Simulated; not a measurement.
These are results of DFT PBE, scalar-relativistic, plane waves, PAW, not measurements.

Cutoff 420 eV; k points 6×10×10 on the computed 6-atom cell (Γ-centred); Gaussian smearing, width 0.10 eV; no spin polarisation.

Structure with the computed forces (eV/Å) in the last three columns:

```xyz
6
Lattice="5.2960 -0.1105 0.0959 0.1218 1.9024 8.5289 0.1913 -1.2485 8.4030" Properties=species:S:1:pos:R:3:forces:R:3 pbc="T T T" pressure_GPa=-1.55
Li    2.9244    0.5619   15.1710   -0.0080   -0.0760   -0.0230
Li    2.7570    0.0896    3.7592   -0.1230   -0.1350    0.1310
Mg    0.3545    0.6588   16.8823   -0.0720    0.0450    0.0270
Mg    0.1552    0.4133   11.2693    0.1090    0.1120    0.0280
Mg    0.1019    0.1949    5.6259    0.0420    0.1090   -0.0790
Mg    2.7988    0.3134    9.5195    0.0520   -0.0540   -0.0850
```

Stress tensor (GPa, compression positive):

```
-2.36  0.08 -0.38
 0.08 -0.83 -1.06
-0.38 -1.06 -1.45
```

The PBE single point behind this (6 atoms in its input) took 2.3 min of wall time on one thread (processor not recorded). Command: `dft run input.yaml --threads 1 --pin off --max-ram 1331MiB --backend cpu --events-out ev --progress --plain --runs-dir out`. The program was a development build.
